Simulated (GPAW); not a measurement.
# LuHg (Pm-3m) in GPAW: convergence with plane-wave cutoff (eV)

Aim: find how far plane-wave cutoff (eV) must go before the results for LuHg settle, at PBE. This setting moves, with any that are tied to it; all else stays.

Program: GPAW 26.7.0. These are calculated values, not measurements. Logs are shortened: lines on timing, memory, paths and dates and some standing lists are left out, and cuts for length are marked. The log counts tension as positive stress, the text compression.

**1. The structure**

The structure is cubic, space group Pm-3m (No. 221). The conventional cell has a = 3.607 Å, b = 3.607 Å, c = 3.607 Å, α = 90.00°, β = 90.00°, γ = 90.00°. Hg (site symmetry m-3m) is surrounded by 8 Lu at 3.12 Å. Lu (site symmetry m-3m) has 8 Hg at 3.12 Å as nearest neighbours.

**2. With plane-wave cutoff (eV) 300**

run.py

```python
from ase.dft.bandgap import bandgap
from ase.io import read, write
from ase.units import GPa
from gpaw import GPAW, PW

atoms = read('POSCAR')

calc = GPAW(mode=PW(300),
            xc='PBE',
            kpts={'size': (6, 6, 6), 'gamma': True},
            occupations={'name': 'fermi-dirac', 'width': 0.05},
            nbands=34,
            convergence={'density': 1e-05, 'energy': 1e-05},
            maxiter=100,
            txt='gpaw.txt')
atoms.calc = calc
energy = atoms.get_potential_energy()
forces = atoms.get_forces()
stress = atoms.get_stress()
calc.write('gs.gpw')
write('result.traj', atoms)
print(f'Energy: {energy:.6f} eV')
print('Forces (eV/A):')
print(forces.round(4))
print('Stress (GPa):', (stress / GPa).round(3))
print('Fermi level:', round(calc.get_fermi_level(), 4), 'eV')
print(f'Gap: {bandgap(calc)[0]:.4f} eV, direct: {bandgap(calc, direct=True)[0]:.4f} eV')
```

POSCAR

```
LuHg
1.0
    3.6070000000      0.0000000000      0.0000000000
    0.0000000000      3.6070000000      0.0000000000
    0.0000000000      0.0000000000      3.6070000000
Hg Lu
1 1
Direct
    0.0000000000      0.0000000000      0.0000000000
    0.5000000000      0.5000000000      0.5000000000
```

Potentials or basis: GPAW PAW data sets (gpaw-data 1.2.1), pw.

Command:

```console
$ OMP_NUM_THREADS=1 python run.py
```

Run time: 9.8 s. Hardware: 1 thread of Arm Neoverse V2, shared host; peak memory 0.15 GiB.

What came out:

```yaml
Free_energy: -4.8440 eV
Pressure: -5.8 GPa
Band_gap_on_the_k_mesh: none (metal or under the smearing width)
```

**3. With plane-wave cutoff (eV) 350**

run.py: that of step 2 with these lines changed.

```diff
@@ -7,3 +7,3 @@
 
-calc = GPAW(mode=PW(300),
+calc = GPAW(mode=PW(350),
             xc='PBE',
```

POSCAR is that of step 2.

Potentials or basis: GPAW PAW data sets (gpaw-data 1.2.1), pw.

Command:

```console
$ OMP_NUM_THREADS=1 python run.py
```

It took 10 s on 1 thread of Arm Neoverse V2, shared host; peak memory 0.15 GiB.

Results:

* Free energy: -5.3338 eV
* Pressure: -2.6 GPa
* Band gap on the k mesh: none (metal or under the smearing width)

**4. With plane-wave cutoff (eV) 400**

run.py: that of step 3 with these lines changed.

```diff
@@ -7,3 +7,3 @@
 
-calc = GPAW(mode=PW(350),
+calc = GPAW(mode=PW(400),
             xc='PBE',
```

POSCAR is that of step 3.

Command:

```console
$ OMP_NUM_THREADS=1 python run.py
```

Run time: 15 s. Hardware: 1 thread of Arm Neoverse V2, shared host; peak memory 0.16 GiB.

Results:

| Quantity | Value |
| --- | --- |
| Free energy | -5.6106 eV |
| Pressure | -0.3 GPa |
| Band gap on the k mesh | none (metal or under the smearing width) |

**5. With plane-wave cutoff (eV) 500**

run.py: that of step 4 with these lines changed.

```diff
@@ -7,3 +7,3 @@
 
-calc = GPAW(mode=PW(400),
+calc = GPAW(mode=PW(500),
             xc='PBE',
```

POSCAR is that of step 4.

Command:

```console
$ OMP_NUM_THREADS=1 python run.py
```

Wall time 15 s (1 thread of Arm Neoverse V2, shared host); peak memory 0.17 GiB.

What came out:

* Free energy: -5.8019 eV
* Pressure: 2.8 GPa
* Band gap on the k mesh: none (metal or under the smearing width)

**6. With plane-wave cutoff (eV) 600**

run.py: that of step 5 with these lines changed.

```diff
@@ -7,3 +7,3 @@
 
-calc = GPAW(mode=PW(500),
+calc = GPAW(mode=PW(600),
             xc='PBE',
```

POSCAR is that of step 5.

Potentials or basis: GPAW PAW data sets (gpaw-data 1.2.1), pw.

Command:

```console
$ OMP_NUM_THREADS=1 python run.py
```

It took 22 s on 1 thread of Arm Neoverse V2, shared host; peak memory 0.18 GiB.

Results (log left out):

- Free energy: -5.8172 eV
- Pressure: 3.2 GPa
- Band gap on the k mesh: none (metal or under the smearing width)

**7. With plane-wave cutoff (eV) 700**

run.py: that of step 6 with these lines changed.

```diff
@@ -7,3 +7,3 @@
 
-calc = GPAW(mode=PW(600),
+calc = GPAW(mode=PW(700),
             xc='PBE',
```

POSCAR is that of step 6.

Command:

```console
$ OMP_NUM_THREADS=1 python run.py
```

It took 27 s on 1 thread of Arm Neoverse V2, shared host; peak memory 0.2 GiB.

It converged, with:

* Free energy: -5.8365 eV
* Pressure: 3.0 GPa
* Band gap on the k mesh: none (metal or under the smearing width)

**8. With plane-wave cutoff (eV) 800**

run.py: that of step 7 with these lines changed.

```diff
@@ -7,3 +7,3 @@
 
-calc = GPAW(mode=PW(700),
+calc = GPAW(mode=PW(800),
             xc='PBE',
```

POSCAR is that of step 7.

Command:

```console
$ OMP_NUM_THREADS=1 python run.py
```

Wall time 29 s (1 thread of Arm Neoverse V2, shared host); peak memory 0.21 GiB.

Results (log left out):

- Free energy: -5.8485 eV
- Pressure: 3.3 GPa
- Band gap on the k mesh: none (metal or under the smearing width)

**9. With plane-wave cutoff (eV) 1000**

run.py: that of step 8 with these lines changed.

```diff
@@ -7,3 +7,3 @@
 
-calc = GPAW(mode=PW(800),
+calc = GPAW(mode=PW(1000),
             xc='PBE',
```

POSCAR is that of step 8.

Potentials or basis: GPAW PAW data sets (gpaw-data 1.2.1), pw.

Command:

```console
$ OMP_NUM_THREADS=1 python run.py
```

Wall time 39 s (1 thread of Arm Neoverse V2, shared host); peak memory 0.24 GiB.

The run converged. Its results:

| Item | Value |
| --- | --- |
| Free energy | -5.8523 eV |
| Pressure | 3.2 GPa |
| Band gap on the k mesh | none (metal or under the smearing width) |

**10. With plane-wave cutoff (eV) 1200**

run.py: that of step 9 with these lines changed.

```diff
@@ -7,3 +7,3 @@
 
-calc = GPAW(mode=PW(1000),
+calc = GPAW(mode=PW(1200),
             xc='PBE',
```

POSCAR is that of step 9.

Potentials or basis: GPAW PAW data sets (gpaw-data 1.2.1), pw.

Command:

```console
$ OMP_NUM_THREADS=1 python run.py
```

gpaw.txt:

```text
__  _  _
 | _ |_)|_||  |
 |__||  | ||/\| - 26.7.0

Input parameters:
  mode=PW(ecut=1200.0),
  convergence={'density': 1e-05, 'energy': 1e-05},
  kpts=MonkhorstPack(size=(6, 6, 6), gamma=True),
  maxiter=100,
  nbands=34,
  occupations=Occupations(name='fermi-dirac', width=0.05),
  xc=XC(name='PBE')

Diagonalizing LCAO Hamiltonian
Converting LCAO to pw mode
   .--------.
  /|        |
 * |        |
 | |  Lu    |
 | .--------.
 |/        /
 Hg-------*

Atoms  # Å, Bohr magnetons
|   | symbol |        x |        y |        z |    initial magnetic moments |
|---|--------|----------|----------|----------|-----------------------------|
| 0 |     Hg | 0.000000 | 0.000000 | 0.000000 | ( 0.0000,  0.0000,  0.0000) |
| 1 |     Lu | 1.803500 | 1.803500 | 1.803500 | ( 0.0000,  0.0000,  0.0000) |

Unit cell  # Å
| periodic |        x |        y |        z |  lengths |    angles |
|----------|----------|----------|----------|----------|-----------|
|      yes | 3.607000 | 0.000000 | 0.000000 | 3.607000 | 90.000000 |
|      yes | 0.000000 | 3.607000 | 0.000000 | 3.607000 | 90.000000 |
|      yes | 0.000000 | 0.000000 | 3.607000 | 3.607000 | 90.000000 |

Number of symmetries: 48
Symmetry operations  # r_c * U_cc + t_c -> r_c
|    | kind |            matrix            |
|----|------|------------------------------|
|  0 |  E   |  1, 0, 0,  0, 1, 0,  0, 0, 1 |
|  1 |  σ   |  1, 0, 0,  0, 1, 0,  0, 0,-1 |
|  2 |  σ   |  1, 0, 0,  0, 0, 1,  0, 1, 0 |
|  3 |  C4  |  1, 0, 0,  0, 0, 1,  0,-1, 0 |
|  4 |  C4  |  1, 0, 0,  0, 0,-1,  0, 1, 0 |
|  5 |  σ   |  1, 0, 0,  0, 0,-1,  0,-1, 0 |
|  6 |  σ   |  1, 0, 0,  0,-1, 0,  0, 0, 1 |
|  7 |  C2  |  1, 0, 0,  0,-1, 0,  0, 0,-1 |
|  8 |  σ   |  0, 1, 0,  1, 0, 0,  0, 0, 1 |
|  9 |  C2  |  0, 1, 0,  1, 0, 0,  0, 0,-1 |
| 10 |  C3  |  0, 1, 0,  0, 0, 1,  1, 0, 0 |
| 11 |  S6  |  0, 1, 0,  0, 0, 1, -1, 0, 0 |
| 12 |  S6  |  0, 1, 0,  0, 0,-1,  1, 0, 0 |
| 13 |  C3  |  0, 1, 0,  0, 0,-1, -1, 0, 0 |
| 14 |  C4  |  0, 1, 0, -1, 0, 0,  0, 0, 1 |
| 15 |  S4  |  0, 1, 0, -1, 0, 0,  0, 0,-1 |
| 16 |  C3  |  0, 0, 1,  1, 0, 0,  0, 1, 0 |
| 17 |  S6  |  0, 0, 1,  1, 0, 0,  0,-1, 0 |
| 18 |  σ   |  0, 0, 1,  0, 1, 0,  1, 0, 0 |
| 19 |  C4  |  0, 0, 1,  0, 1, 0, -1, 0, 0 |
| 20 |  C2  |  0, 0, 1,  0,-1, 0,  1, 0, 0 |
| 21 |  S4  |  0, 0, 1,  0,-1, 0, -1, 0, 0 |
| 22 |  S6  |  0, 0, 1, -1, 0, 0,  0, 1, 0 |
| 23 |  C3  |  0, 0, 1, -1, 0, 0,  0,-1, 0 |
| 24 |  S6  |  0, 0,-1,  1, 0, 0,  0, 1, 0 |
| 25 |  C3  |  0, 0,-1,  1, 0, 0,  0,-1, 0 |
| 26 |  C4  |  0, 0,-1,  0, 1, 0,  1, 0, 0 |
| 27 |  σ   |  0, 0,-1,  0, 1, 0, -1, 0, 0 |
| 28 |  S4  |  0, 0,-1,  0,-1, 0,  1, 0, 0 |
| 29 |  C2  |  0, 0,-1,  0,-1, 0, -1, 0, 0 |
| 30 |  C3  |  0, 0,-1, -1, 0, 0,  0, 1, 0 |
| 31 |  S6  |  0, 0,-1, -1, 0, 0,  0,-1, 0 |
| 32 |  C4  |  0,-1, 0,  1, 0, 0,  0, 0, 1 |
| 33 |  S4  |  0,-1, 0,  1, 0, 0,  0, 0,-1 |
| 34 |  S6  |  0,-1, 0,  0, 0, 1,  1, 0, 0 |
| 35 |  C3  |  0,-1, 0,  0, 0, 1, -1, 0, 0 |
| 36 |  C3  |  0,-1, 0,  0, 0,-1,  1, 0, 0 |
| 37 |  S6  |  0,-1, 0,  0, 0,-1, -1, 0, 0 |
| 38 |  σ   |  0,-1, 0, -1, 0, 0,  0, 0, 1 |
| 39 |  C2  |  0,-1, 0, -1, 0, 0,  0, 0,-1 |
| 40 |  σ   | -1, 0, 0,  0, 1, 0,  0, 0, 1 |
| 41 |  C2  | -1, 0, 0,  0, 1, 0,  0, 0,-1 |
| 42 |  C2  | -1, 0, 0,  0, 0, 1,  0, 1, 0 |
| 43 |  S4  | -1, 0, 0,  0, 0, 1,  0,-1, 0 |
| 44 |  S4  | -1, 0, 0,  0, 0,-1,  0, 1, 0 |
| 45 |  C2  | -1, 0, 0,  0, 0,-1,  0,-1, 0 |
| 46 |  C2  | -1, 0, 0,  0,-1, 0,  0, 0, 1 |
| 47 |  i   | -1, 0, 0,  0,-1, 0,  0, 0,-1 |

BZ-sampling:
  Number of BZ points: 216
  Number of IBZ points: 20

  Monkhorst-Pack size: [6, 6, 6]
  Monkhorst-Pack shift: [0.08333333333333333, 0.08333333333333333, 0.08333333333333333]

K-points  # in reciprocal-cell coordinates
|     |                                coordinates |     weight |
|-----|--------------------------------------------|------------|
|   0 | (  0.00000000,   0.00000000,   0.00000000) | 0.00462963 |
|   1 | (  0.16666667,   0.00000000,   0.00000000) | 0.02777778 |
|   2 | (  0.16666667,   0.16666667,   0.00000000) | 0.05555556 |
|   3 | (  0.16666667,   0.16666667,   0.16666667) | 0.03703704 |
|   4 | (  0.33333333,   0.00000000,   0.00000000) | 0.02777778 |
|   5 | (  0.33333333,   0.16666667,   0.00000000) | 0.11111111 |
|   6 | (  0.33333333,   0.16666667,   0.16666667) | 0.11111111 |
|   7 | (  0.33333333,   0.33333333,   0.00000000) | 0.05555556 |
|   8 | (  0.33333333,   0.33333333,   0.16666667) | 0.11111111 |
|   9 | (  0.33333333,   0.33333333,   0.33333333) | 0.03703704 |
| ... |                                            |            |
|  19 | (  0.50000000,   0.50000000,   0.50000000) | 0.00462963 |

Plane wave coefficients: 4468
Cutoff: 1200.0 eV

Spin-components: 1 (collinear spins)
Bands:           34
Projectors:      14
Spin-degeneracy: 2
Datatype:        complex128

Parallelization:
  kpt:    1
  domain: 1
  band:   1

Density:
  Valence electrons: 43.0
  Components: 1
  Grid points: [30 30 30]
  Charge: 0.0  # |e|

Potential:
  Grid points: [30 30 30]

species:
  Hg:
    name:    Mercury
    Z:       80.0
    valence: 18
    core:    62
    charge:  0.0  # [|e|]
    compensation charges:
      type: gauss
      rc: 0.41  # [Å]
      lmax: 2
    cutoffs:
      filter: 2.17  # [Å]
      core: 2.06  # [Å]
    projectors
    | kind |    occ | energy [eV] | rcut [Å] |
    |------|--------|-------------|----------|
    |   6s |  2.000 |      -6.783 |    1.307 |
    |   5p |  6.000 |     -66.572 |    1.291 |
    |   6p |  0.000 |      -1.056 |    1.291 |
    |   5d | 10.000 |      -9.891 |    1.302 |
    |    s |        |      20.429 |    1.307 |
    |    d |        |      17.320 |    1.302 |

    Using partial waves for Hg as LCAO basis

  Lu:
    name:    Lutetium
    Z:       71.0
    valence: 25
    core:    46
    charge:  0.0  # [|e|]
    compensation charges:
      type: gauss
      rc: 0.35  # [Å]
      lmax: 2
    cutoffs:
      filter: 1.17  # [Å]
      core: 1.59  # [Å]
    projectors
    | kind |    occ | energy [eV] | rcut [Å] |
    |------|--------|-------------|----------|
    |   5s |  2.000 |     -61.058 |    1.164 |
    |   6s |  2.000 |      -4.659 |    1.164 |
    |   5p |  6.000 |     -31.661 |    1.164 |
    |   6p |  0.000 |      -1.345 |    1.164 |
    |   5d |  1.000 |      -1.749 |    1.164 |
    |   4f | 14.000 |      -9.614 |    1.164 |
    |    d |        |      25.463 |    1.164 |
    |    f |        |      17.597 |    1.164 |

    Using partial waves for Lu as LCAO basis

Reference energy: -929443.013875  # eV

eigensolver:
  PPCG
  Converge bands: occupied
  niter=2

density mixing:
  MSR1-Mixer
  Pratt-step length: 0.05
  Maximum mixing coefficient: 0.75
  Old densities: 10
  SVD Regularization: 0.005
  Good broyden scale: 1.0
  Trust region scale: 1.0
  Backstep threshold: 4.0
  History deletion threshold: 6.0
  Fourier metric: weight=20.0, sigma=0.015

occupation numbers:
  Fermi-Dirac:
    width: 0.0500  # eV

poisson solver:
  ecut: 9600.0  # eV

xc functional:
  name: PBE with 2 nearest neighbor stencil

convergence criteria:
- Maximum integral of absolute [dens]ity change: 1e-05 electrons / valence electron
- Maximum [total energy] change in last 3 cyles: 1e-05 eV / valence electron
- Maximum integral of absolute [eigenst]ate change: 4e-08 eV^2 / valence electron
maximum number of iterations: 100

SCF iterations
|iter     | |      energy | eigst |  dens |
|---------|-|-------------|-------|-------|
|iter:   1| |   -6.192908 | -0.23 |       |
|iter:   2| |   -6.113075 | -2.48 | -1.49 |
|iter:   3| |   -5.835148 | -2.01 | -1.53 |
|iter:   4| |   -5.840118 | -2.91 | -2.03 |
|iter:   5| |   -5.847567 | -3.19 | -2.37 |
|iter:   6| |   -5.848734 | -3.91 | -2.78 |
|iter:   7| |   -5.849081 | -4.45 | -3.40 |
|iter:   8| |   -5.849105c| -5.79 | -4.08 |
|iter:   9| |   -5.849110c| -5.87 | -4.40 |
|iter:  10| |   -5.849110c| -7.82c| -5.14c|

Converged in 10 steps
Energy contributions relative to reference atoms: (reference = -929443.013875)

Energy contributions:
  Kinetic:          15.521191
  Coulomb:         -10.411244
  Zero:             -2.147977
  External:          0.000000
  Xc:               -8.804384
  Entropy:          -0.013391
  Spinorbit:         0.000000
  ----------------------------
  Free energy:      -5.855806
  Extrapolated:     -5.849110

dipole moment: (-12.725977, -12.725977, -12.725977)  # |e|*Ang

Fermi level: 9.708
Eigenvalues  # (at kpt = [0.000, 0.000, 0.000])
| band index |      eig [eV] | occ [0-2] |
|------------|---------------|-----------|
|          0 |       -54.612 |     2.000 |
|        ... |               |           |
|         12 |         2.100 |     2.000 |
|         13 |         4.077 |     2.000 |
|         14 |         4.077 |     2.000 |
|         15 |         4.077 |     2.000 |
|         16 |         4.082 |     2.000 |
|         17 |         4.082 |     2.000 |
[... 8 lines left out ...]
|         26 |        14.099 |     0.000 |
|         27 |        14.099 |     0.000 |
|        ... |               |           |
|         33 |        23.300 |     0.000 |

No gap
No difference between direct/indirect transitions

Forces  # eV/Ang
|       x |        y |        z |
|---------|----------|----------|
| 0.00000 | -0.00000 | -0.00000 |  # Hg   0
| 0.00000 |  0.00000 |  0.00000 |  # Lu   1

Stress tensor  # eV/Ang^3
|         x |         y |         z |
|-----------|-----------|-----------|
| -0.020719 | -0.000000 |  0.000000 |
| -0.000000 | -0.020719 |  0.000000 |
|  0.000000 |  0.000000 | -0.020719 |

# Writing to gs.gpw (mode='')
```

It took 52 s on 1 thread of Arm Neoverse V2, shared host; peak memory 0.28 GiB.

What came out:

```
Free energy            : -5.8558 eV
Pressure               : 3.3 GPa
Band gap on the k mesh : none (metal or under the smearing width)
```

**11. Summary**

| plane-wave cutoff (eV) | energy less the tightest run, at zero smearing (meV/atom) | pressure (GPa) | SCF cycles | CPU time (s) | peak memory (GiB) |
| --- | --- | --- | --- | --- | --- |
| 300 | 505.90 | -5.82 | 10 | 9.8 | 0.15 |
| 350 | 260.99 | -2.60 | 10 | 10 | 0.15 |
| 400 | 122.61 | -0.27 | 10 | 15 | 0.16 |
| 500 | 26.97 | 2.78 | 10 | 15 | 0.17 |
| 600 | 19.28 | 3.17 | 10 | 22 | 0.18 |
| 700 | 9.63 | 3.01 | 10 | 27 | 0.2 |
| 800 | 3.67 | 3.26 | 10 | 29 | 0.21 |
| 1000 | 1.73 | 3.24 | 10 | 39 | 0.24 |
| 1200 | 0.00 | 3.32 | 10 | 52 | 0.28 |

Against the tightest run, the pressure stays within 0.1 GPa from 800 on. Not settled before the last step: the energy (to 1 meV/atom). The tightest run that finished is the yardstick and may itself not be fully converged.

Caveats: one-centre terms of the f shell are cut off.
